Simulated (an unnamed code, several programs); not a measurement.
A 5-atom cell of CaMg₂Bi₂ (P-3m1) from a materials database, relaxed with PBE in the unnamed code (plane waves, PAW): the symmetry is P-3m1 (No. 164, trigonal); conventional cell a = 4.793 Å, c = 7.723 Å, 30.73 Å³ an atom. Ca has 6 Bi at 3.33 Å; Mg has 4 Bi at 2.95–3.00 Å; Bi has 4 Mg at 2.95–3.00 Å and 3 Ca at 3.33 Å. The cell was then scaled with its shape and fractional coordinates held, which makes it stiffer than a relaxed compression. Calculated for a static, non-magnetic cell.

```tsv
V (Å³/atom)	E (meV/atom)
28.886	13.80
29.808	3.22
30.730	0.00
32.574	11.60
```

**Question.** Pass a cubic E = c₀ + c₁u + c₂u² + c₃u³, with u = V − 30.500 Å³, through these points.

**Answer.** c₀ = 0.17, c₁ = -1.618, c₂ = 3.883, c₃ = -0.2148 (meV and Å³).

**Question.** Where is the minimum, and what bulk modulus follows?

**Answer.** dE/du = 0 at u = +0.212, so V₀ = 30.71 Å³. B = V₀ d²E/dV² = 30.71 × (2c₂ + 6c₃u) = 30.71 × 7.493 = 230 meV/Å³, and 1 meV/Å³ is 0.16022 GPa: 37 GPa. A third-order Birch-Murnaghan fit to all five points gives 30.72 Å³ and 37 GPa.

**Question.** Predict the energy and the pressure at the withheld volume, 31.652 Å³.

**Answer.** With u = +1.152: E ≈ 3.13 meV and P = −dE/dV ≈ -1.04 GPa. The run gives 3.10 meV and, from its stress, -1.03 GPa.

Timing: 5 of the runs behind this (PBE single point; inputs of 5 atoms) took 4.1 to 4.6 s of wall time each (median 4.4 s), on 2 threads of Arm Neoverse V1. Launch command: `dft run input.yaml --threads 2 --pin off --max-ram 3686MiB --backend cpu --events-out ev --progress --plain --runs-dir out`. The hosts were shared, so the times are rough. The unnamed code was a development build.
